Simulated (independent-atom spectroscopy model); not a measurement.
## X-ray fluorescence of NdNi₂P₂

Material: NdNi₂P₂, density 7.31 g/cm³ (from a cell in the Crystallography Open Database). Calculated with the Sherman equation for a thick sample under monochromatic light: primary fluorescence only, ideal detector. Only a fixed set of main lines is modelled (Kα, Kβ; from Sc Lℓ, Lη, Lα, Lβ1-4,6,15, Lγ1-3; from Gd Mα and Mβ, which are rough), and Siegbahn partners within 80 eV are merged at their weighted mean. Lines under 1 keV or 0.3 % are left out.

Conditions: 22.163 keV photons, incidence 45°, take-off 45° from the surface.

| energy (keV) | assignment | relative intensity | depth (μm) |
| --- | --- | --- | --- |
| 4.633 | Nd Lℓ | 0.60 | 2.9 |
| 5.146 | Nd Lη | 0.32 | 3.7 |
| 5.228 | Nd Lα1,2 | 20.1 | 3.9 |
| 5.722 | Nd Lβ1 | 15.0 | 4.8 |
| 5.723 | Nd Lβ4 | 3.4 | 4.8 |
| 5.829 | Nd Lβ3 | 5.3 | 5.0 |
| 6.090 | Nd Lβ2,15 | 4.7 | 5.5 |
| 6.604 | Nd Lγ1 | 1.9 | 3.7 |
| 6.894 | Nd Lγ2,3 | 1.4 | 3.2 |
| 7.472 | Ni Kα1,2 | 100.0 | 3.5 |
| 8.265 | Ni Kβ1,3 | 17.1 | 4.4 |

The depth is the 1/e sampling depth of each line in this geometry.

No peak is listed for P: its lines are not excited, lie outside the range or fall under the cut.
